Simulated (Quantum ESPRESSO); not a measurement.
# ThH2 (I4/mmm) in Quantum ESPRESSO: convergence with smearing width

Aim: find how far smearing width must go before the results for ThH2 settle, at PBEsol. This setting moves, with any that are tied to it; all else stays.

Program: Quantum ESPRESSO 7.5. These are calculated values, not measurements. Logs are shortened: lines on timing, memory, paths and dates and some standing lists are left out, and cuts for length are marked.

## (1) The structure

Symmetry: I4/mmm, No. 139, tetragonal system. Conventional cell: a = 4.100 Å, b = 4.100 Å, c = 5.030 Å, α = 90.00°, β = 90.00°, γ = 90.00°. Th (site symmetry 4/mmm) is surrounded by 8 H at 2.40 Å. H (site symmetry -4m2) has 4 Th at 2.40 Å and 2 H at 2.51 to 2.52 Å as nearest neighbours.

## (2) With smearing width 0.3 eV

File pw.in:

```
&CONTROL
  calculation = 'scf'
  prefix = 'pwscf'
  outdir = './tmp'
  pseudo_dir = './pseudo'
  tprnfor = .true.
  tstress = .true.
  disk_io = 'nowf'
/
&SYSTEM
  ibrav = 0
  nat = 3
  ntyp = 2
  ecutwfc = 122
  nbnd = 24
  occupations = 'smearing'
  smearing = 'mv'
  degauss = 0.02204959
/
&ELECTRONS
  conv_thr = 6d-10
  electron_maxstep = 120
  mixing_beta = 0.5
/
ATOMIC_SPECIES
Th   232.0377 Th.upf
H      1.0080 H.upf
CELL_PARAMETERS angstrom
  -2.0500000000    2.0500000000    2.5150000000
   2.0500000000   -2.0500000000    2.5150000000
   2.0500000000    2.0500000000   -2.5150000000
ATOMIC_POSITIONS crystal
Th     0.0000000000    0.0000000000    0.0000000000
H      0.2500000000    0.7500000000    0.5000000000
H      0.7500000000    0.2500000000    0.5000000000
K_POINTS automatic
8 8 8 0 0 0
```

Potentials or basis: unnamed-code NC SR PBEsol actinides with PseudoDojo.

Launch:

```sh
OMP_NUM_THREADS=1 mpirun -n 2 pw.x -nk 2 -in pw.in > pw.out
```

pw.out:

```text
[... set-up lines left out ...]
     Self-consistent Calculation

     iteration #  1     ecut=   122.00 Ry     beta= 0.50
     Davidson diagonalization with overlap
     ethr =  1.00E-02,  avg # of iterations =  2.1

     Threshold (ethr) on eigenvalues was too large:
     Diagonalizing with lowered threshold

     Davidson diagonalization with overlap
     ethr =  9.74E-04,  avg # of iterations =  1.1

     total energy              =    -869.91421518 Ry
     estimated scf accuracy    <       0.31825325 Ry
[... 33 lines left out ...]
     total energy              =    -869.96989038 Ry
     estimated scf accuracy    <       0.00000020 Ry

     iteration #  7     ecut=   122.00 Ry     beta= 0.50
     Davidson diagonalization with overlap
     c_bands:  1 eigenvalues not converged
     ethr =  6.22E-10,  avg # of iterations =  5.1

     total energy              =    -869.96989064 Ry
     estimated scf accuracy    <       0.00000014 Ry

     iteration #  8     ecut=   122.00 Ry     beta= 0.50
     Davidson diagonalization with overlap
     ethr =  4.27E-10,  avg # of iterations =  2.2
[... 4 lines left out ...]
     iteration #  9     ecut=   122.00 Ry     beta= 0.50
     Davidson diagonalization with overlap
     ethr =  8.84E-11,  avg # of iterations =  2.7

     End of self-consistent calculation

          k = 0.0000 0.0000 0.0000 (  6437 PWs)   bands (ev):

  -261.1921-168.5735-168.5643-168.5643 -69.2429 -69.2375 -69.2375 -69.2202
   -69.2057 -24.8594  -2.1246  -2.1246  -2.0728   7.2777  11.6926  15.2322
    15.2322  16.1535  16.3643  16.3643  16.9818  17.3490  17.6656  17.6656
[... 15 lines left out ...]
  -261.1921-168.5735-168.5643-168.5643 -69.2429 -69.2375 -69.2372 -69.2202
   -69.2056 -24.7779  -3.2903  -2.4698  -2.3069   9.8576  10.8940  13.1691
    16.3140  16.6665  16.9475  17.0606  17.2327  17.3365  17.8232  19.1973

          k =-0.4680-0.4680 0.0000 (  6488 PWs)   bands (ev):

  -261.1921-168.5735-168.5643-168.5643 -69.2429 -69.2376 -69.2371 -69.2203
   -69.2056 -24.7638  -3.4542  -2.5339  -2.3376   9.6557  11.9935  12.4047
    16.4158  16.7804  16.9291  17.1818  17.3247  17.3907  17.8693  19.7172

          k = 0.1170-0.0000 0.0954 (  6503 PWs)   bands (ev):
[... 73 lines left out ...]
  -261.1921-168.5735-168.5643-168.5643 -69.2429 -69.2374 -69.2374 -69.2203
   -69.2056 -24.8003  -3.0142  -2.4081  -2.1546   9.1030  10.6751  15.0084
    15.9781  16.3382  16.5735  16.6471  17.1914  17.3391  17.6074  18.0307

          k =-0.4680 0.0000-0.3815 (  6520 PWs)   bands (ev):

  -261.1921-168.5735-168.5643-168.5643 -69.2429 -69.2373 -69.2373 -69.2203
   -69.2056 -24.7782  -3.4183  -2.3887  -2.1533   8.7124  12.0422  14.8246
    15.9573  16.3586  16.6085  16.6647  17.3945  17.4409  17.6830  17.7561

          k =-0.3510 0.1170-0.3815 (  6491 PWs)   bands (ev):

  -261.1921-168.5735-168.5643-168.5643 -69.2429 -69.2373 -69.2373 -69.2203
   -69.2056 -24.7783  -3.3015  -2.4976  -2.1951   9.1175  11.4327  14.8421
    15.9708  16.4815  16.5527  16.7018  17.3320  17.4266  17.6149  17.9127

          k =-0.2340 0.2340-0.3815 (  6488 PWs)   bands (ev):

  -261.1921-168.5735-168.5643-168.5643 -69.2429 -69.2373 -69.2373 -69.2203
   -69.2056 -24.7783  -3.1182  -2.6926  -2.2167   9.9726  10.4096  14.7568
    16.2728  16.3077  16.5085  16.9251  17.1741  17.4100  17.5795  18.2964

          k = 0.2340 0.2340 0.1908 (  6490 PWs)   bands (ev):
[... 73 lines left out ...]
  -261.1921-168.5735-168.5643-168.5643 -69.2430 -69.2373 -69.2373 -69.2203
   -69.2056 -24.7673  -3.1856  -2.6615  -2.3226   9.6498  10.7208  14.5512
    15.7938  16.3896  16.5977  17.1187  17.3619  17.4556  17.7083  18.2111

          k = 0.0000 0.4680-0.1908 (  6487 PWs)   bands (ev):

  -261.1921-168.5735-168.5643-168.5643 -69.2429 -69.2373 -69.2373 -69.2203
   -69.2056 -24.7786  -3.2623  -2.3912  -2.3359   9.1040  11.5987  14.8952
    15.1501  16.4402  16.4448  17.1925  17.3134  17.4175  17.6787  17.8901

          k =-0.8191-0.3510-0.1908 (  6485 PWs)   bands (ev):
[... 7 lines left out ...]
  -261.1921-168.5735-168.5643-168.5643 -69.2429 -69.2373 -69.2372 -69.2203
   -69.2056 -24.7553  -3.0634  -2.9913  -2.3727  10.2748  10.6411  14.0750
    15.6784  16.4719  16.6123  17.2515  17.4277  17.4928  17.6136  18.5434

          k = 0.0000 0.3510-0.0954 (  6493 PWs)   bands (ev):

  -261.1921-168.5735-168.5643-168.5643 -69.2429 -69.2374 -69.2374 -69.2203
   -69.2056 -24.8044  -2.9174  -2.3199  -2.2914   9.0402  10.9783  14.8955
    15.3518  16.0883  16.5264  17.0588  17.2072  17.3807  17.6964  17.9575

          k = 0.1170 0.4680-0.0954 (  6490 PWs)   bands (ev):

  -261.1921-168.5735-168.5643-168.5643 -69.2429 -69.2374 -69.2373 -69.2203
   -69.2056 -24.7766  -3.1269  -2.5728  -2.3640   9.7287  10.9828  14.1252
    15.7913  16.1424  16.5759  17.2162  17.3639  17.4375  17.6502  18.3015

          k =-0.7021-0.3510-0.0954 (  6480 PWs)   bands (ev):
[... 19 lines left out ...]
  -261.1921-168.5735-168.5643-168.5643 -69.2429 -69.2375 -69.2372 -69.2203
   -69.2056 -24.7714  -3.2289  -2.5855  -2.3666  10.2113  10.7013  13.3537
    16.0154  16.4922  16.8009  17.1715  17.3342  17.4108  17.7085  18.9907

          k =-0.5851-0.3510 0.0000 (  6496 PWs)   bands (ev):

  -261.1921-168.5735-168.5643-168.5643 -69.2429 -69.2375 -69.2371 -69.2203
   -69.2056 -24.7585  -3.3572  -2.6561  -2.4013  10.0603  11.4101  12.8725
    15.8618  16.6881  16.8813  17.2174  17.3762  17.4559  17.7212  19.0526

          k = 0.4680 0.4680 0.3815 (  6488 PWs)   bands (ev):
[... 25 lines left out ...]
  -261.1921-168.5735-168.5643-168.5643 -69.2430 -69.2372 -69.2372 -69.2203
   -69.2055 -24.7496  -3.1554  -2.7447  -2.5322   9.3828  11.1701  13.7167
    16.1230  16.4655  16.5793  17.3186  17.4409  17.4789  17.9334  18.8947

          k = 0.0000 0.5851-0.0954 (  6487 PWs)   bands (ev):

  -261.1921-168.5735-168.5643-168.5643 -69.2430 -69.2373 -69.2373 -69.2203
   -69.2056 -24.7577  -3.1513  -2.7106  -2.5035   9.6537  11.3538  14.1229
    15.7932  16.0473  16.3783  17.3294  17.4745  17.5705  17.6837  18.2962

          k =-0.8191-0.2340-0.0954 (  6494 PWs)   bands (ev):
[... 13 lines left out ...]
  -261.1921-168.5735-168.5643-168.5643 -69.2429 -69.2373 -69.2372 -69.2203
   -69.2056 -24.7556  -3.0762  -2.8481  -2.4990  10.0472  11.0555  13.8783
    15.4674  16.3082  16.5304  17.3026  17.4738  17.6086  17.6181  18.5782

          k =-0.7021-0.2340 0.0000 (  6482 PWs)   bands (ev):

  -261.1921-168.5735-168.5643-168.5643 -69.2430 -69.2374 -69.2371 -69.2203
   -69.2055 -24.7459  -3.1094  -2.9323  -2.5435  10.1997  11.0732  13.6077
    15.1190  16.5254  16.7751  17.3124  17.4934  17.5845  17.6471  18.6255

          k = 0.0000 0.0000 0.5723 (  6532 PWs)   bands (ev):
[... 7 lines left out ...]
  -261.1921-168.5735-168.5643-168.5643 -69.2430 -69.2372 -69.2372 -69.2203
   -69.2055 -24.7355  -3.2197  -2.7441  -2.6730   9.0055  11.9624  13.0869
    16.4157  16.4608  16.5879  17.4335  17.5031  17.5215  18.0826  19.4355

          k = 0.0000 0.7021-0.0000 (  6494 PWs)   bands (ev):

  -261.1921-168.5735-168.5643-168.5643 -69.2430 -69.2372 -69.2372 -69.2203
   -69.2055 -24.7398  -3.0907  -2.9141  -2.6193   9.3987  11.8483  13.3040
    16.1402  16.3588  16.3795  17.3918  17.5221  17.5731  17.8643  19.0347

          k =-0.8191-0.1170-0.0000 (  6522 PWs)   bands (ev):
[... 7 lines left out ...]
  -261.1921-168.5735-168.5643-168.5643 -69.2430 -69.2372 -69.2372 -69.2203
   -69.2055 -24.7281  -3.2857  -2.7195  -2.7195   8.7433  12.5373  12.5916
    16.5594  16.5986  16.5986  17.4752  17.5400  17.5400  18.2597  20.5438

     the Fermi energy is    15.3060 ev

!    total energy              =    -869.96989064 Ry
     estimated scf accuracy    <          3.2E-11 Ry
     smearing contrib. (-TS)   =      -0.00001118 Ry
     internal energy E=F+TS    =    -869.96987946 Ry

     The total energy is F=E-TS. E is the sum of the following terms:
     one-electron contribution =    -626.79975519 Ry
     hartree contribution      =     269.35603805 Ry
     xc contribution           =    -107.21913614 Ry
     ewald contribution        =    -405.30702619 Ry

     convergence has been achieved in   9 iterations

     Forces acting on atoms (cartesian axes, Ry/au):

     atom    1 type  1   force =     0.00000000    0.00000000    0.00000000
     atom    2 type  2   force =    -0.00000000    0.00000000   -0.00000000
     atom    3 type  2   force =     0.00000000    0.00000000    0.00000000

     Total force =     0.000000     Total SCF correction =     0.000000

     Computing stress (Cartesian axis) and pressure

          total   stress  (Ry/bohr**3)                   (kbar)     P=      -60.26
  -0.00041049  -0.00000000  -0.00000000          -60.38       -0.00       -0.00
  -0.00000000  -0.00041049  -0.00000000           -0.00      -60.38       -0.00
  -0.00000000  -0.00000000  -0.00040794           -0.00       -0.00      -60.01

=------------------------------------------------------------------------------=
   JOB DONE.
=------------------------------------------------------------------------------=
```

Run time: 1.9 min. Hardware: 2 MPI ranks of Arm Neoverse V2, shared host; peak memory 0.34 GiB.

Results:

| Quantity | Value |
| --- | --- |
| Free energy | -11836.5434 eV |
| Pressure | -6.0 GPa |
| Band gap on the k mesh | none (metal or under the smearing width) |

## (3) With smearing width 0.2 eV

Changes to pw.in since step 2:

```diff
@@ -17,3 +17,3 @@
   smearing = 'mv'
-  degauss = 0.02204959
+  degauss = 0.01469973
 /
```

Potentials or basis: unnamed-code NC SR PBEsol actinides with PseudoDojo.

Launch:

```sh
OMP_NUM_THREADS=1 mpirun -n 2 pw.x -nk 2 -in pw.in > pw.out
```

It took 1.9 min on 2 MPI ranks of Arm Neoverse V2, shared host; peak memory 0.34 GiB.

Results:

| Property | Result |
| --- | --- |
| Free energy | -11836.5438 eV |
| Pressure | -6.1 GPa |
| Band gap on the k mesh | none (metal or under the smearing width) |

## (4) With smearing width 0.136 eV

Changes to pw.in since step 3:

```diff
@@ -17,3 +17,3 @@
   smearing = 'mv'
-  degauss = 0.01469973
+  degauss = 0.00999582
 /
```

Launch:

```sh
OMP_NUM_THREADS=1 mpirun -n 2 pw.x -nk 2 -in pw.in > pw.out
```

Run time: 1.9 min. Hardware: 2 MPI ranks of Arm Neoverse V2, shared host; peak memory 0.34 GiB.

What came out:

```
Free energy            : -11836.5440 eV
Pressure               : -6.1 GPa
Band gap on the k mesh : none (metal or under the smearing width)
```

## (5) With smearing width 0.1 eV

Changes to pw.in since step 4:

```diff
@@ -17,3 +17,3 @@
   smearing = 'mv'
-  degauss = 0.00999582
+  degauss = 0.00734986
 /
```

Launch:

```sh
OMP_NUM_THREADS=1 mpirun -n 2 pw.x -nk 2 -in pw.in > pw.out
```

Run time: 1.9 min. Hardware: 2 MPI ranks of Arm Neoverse V2, shared host; peak memory 0.34 GiB.

Results (log left out):

| Item | Value |
| --- | --- |
| Free energy | -11836.5439 eV |
| Pressure | -6.1 GPa |
| Band gap on the k mesh | none (metal or under the smearing width) |

## (6) With smearing width 0.05 eV

Changes to pw.in since step 5:

```diff
@@ -17,3 +17,3 @@
   smearing = 'mv'
-  degauss = 0.00734986
+  degauss = 0.00367493
 /
```

Potentials or basis: unnamed-code NC SR PBEsol actinides with PseudoDojo.

Launch:

```sh
OMP_NUM_THREADS=1 mpirun -n 2 pw.x -nk 2 -in pw.in > pw.out
```

Wall time 1.8 min (2 MPI ranks of Arm Neoverse V2, shared host); peak memory 0.32 GiB.

The run converged. Its results:

```yaml
Free_energy: -11836.5435 eV
Pressure: -6.0 GPa
Band_gap_on_the_k_mesh: none (metal or under the smearing width)
```

## (7) With smearing width 0.025 eV

Changes to pw.in since step 6:

```diff
@@ -17,3 +17,3 @@
   smearing = 'mv'
-  degauss = 0.00367493
+  degauss = 0.00183747
 /
```

Launch:

```sh
OMP_NUM_THREADS=1 mpirun -n 2 pw.x -nk 2 -in pw.in > pw.out
```

Wall time 1.8 min (2 MPI ranks of Arm Neoverse V2, shared host); peak memory 0.34 GiB.

The run converged. Its results:

```
Free energy            : -11836.5434 eV
Pressure               : -6.0 GPa
Band gap on the k mesh : none (metal or under the smearing width)
```

## (8) With smearing width 0.01 eV

Changes to pw.in since step 7:

```diff
@@ -17,3 +17,3 @@
   smearing = 'mv'
-  degauss = 0.00183747
+  degauss = 0.00073499
 /
```

Launch:

```sh
OMP_NUM_THREADS=1 mpirun -n 2 pw.x -nk 2 -in pw.in > pw.out
```

Wall time 1.7 min (2 MPI ranks of Arm Neoverse V2, shared host); peak memory 0.34 GiB.

It converged, with:

* Free energy: -11836.5435 eV
* Pressure: -6.0 GPa
* Band gap on the k mesh: none (metal or under the smearing width)

## (9) The series at a glance

| smearing width | energy less the tightest run, at zero smearing (meV/atom) | SCF cycles | CPU time (s) |
| --- | --- | --- | --- |
| 0.3 eV | 0.04 | 9 | 230 |
| 0.2 eV | -0.09 | 9 | 230 |
| 0.136 eV | -0.17 | 9 | 230 |
| 0.1 eV | -0.15 | 9 | 230 |
| 0.05 eV | 0.00 | 9 | 210 |
| 0.025 eV | 0.02 | 9 | 210 |
| 0.01 eV | 0.00 | 9 | 200 |

Against the tightest run, the energy stays within 1 meV/atom from 0.3 eV on. Narrower smearing needs a denser k mesh, so at a fixed mesh the narrowest width isn't the most accurate. The tightest run that finished is the yardstick and may itself not be fully converged.

Caveats: spin-orbit coupling is left out, which moves the levels of the heavy elements.
